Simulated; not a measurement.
## How far is PAW off for YbZn?

```
Yb Zn
1.0
     3.61177    0.00000    0.00000
     0.00000    3.61177    0.00000
     0.00000    0.00000    3.61177
Yb Zn
1 1
Direct
  0.00000 0.00000 0.00000
  0.50000 0.50000 0.50000
```

Atoms are numbered in the order listed.

Structure from Materials Project entry mp-1703 (possibly hypothetical), not relaxed further.

Semilocal functionals without a Hubbard term describe localised f shells poorly; where the shell is localised, the real material differs.

No spin–orbit coupling, which matters for the heavy atoms here.

All numbers are computed: DFT, r2SCAN, PAW with the program's default frozen-core files, scalar-relativistic; DFT, r2SCAN, all-electron PAW with datasets made for the crystal, scalar-relativistic; DFT, r2SCAN, all-electron LAPW, scalar-relativistic.

For PAW: a Γ-centred 9×9×9 k mesh, Fermi–Dirac smearing of 0.05 eV, cutoff 500 eV, no spin polarisation; the PAW files were made with PBE, and the program remakes their frozen cores for this functional. The crystal-made all-electron datasets (AE datasets) take a cutoff of 280 eV at this cell. LAPW targets a basis error of 0.5 meV/atom. The runs share mesh, smearing and spin set-up. Plane-wave (PAW) pressures include the program's estimate of the Pulay term.

Stress and pressure are positive in compression.

Levels count from the Fermi level.

```csv
quantity,PAW,AE datasets,LAPW
pressure (GPa),-2.43,-2.41,-2.42
highest filled level at X (eV),-0.332,-0.332,-0.331
lowest empty level at X (eV),1.971,1.975,1.975
highest filled level at M (eV),-0.320,-0.319,-0.319
lowest empty level at M (eV),0.047,0.046,0.046
highest filled level at R (eV),-0.330,-0.329,-0.329
lowest empty level at R (eV),0.372,0.372,0.372
```

PAW's pressure differs from the LAPW value by about 0.01 GPa or less.

Timing: 3 timed runs behind this (inputs of 2 atoms) needed 20 to 30 s of wall time each, on one thread (processor not recorded). The program was a development build.
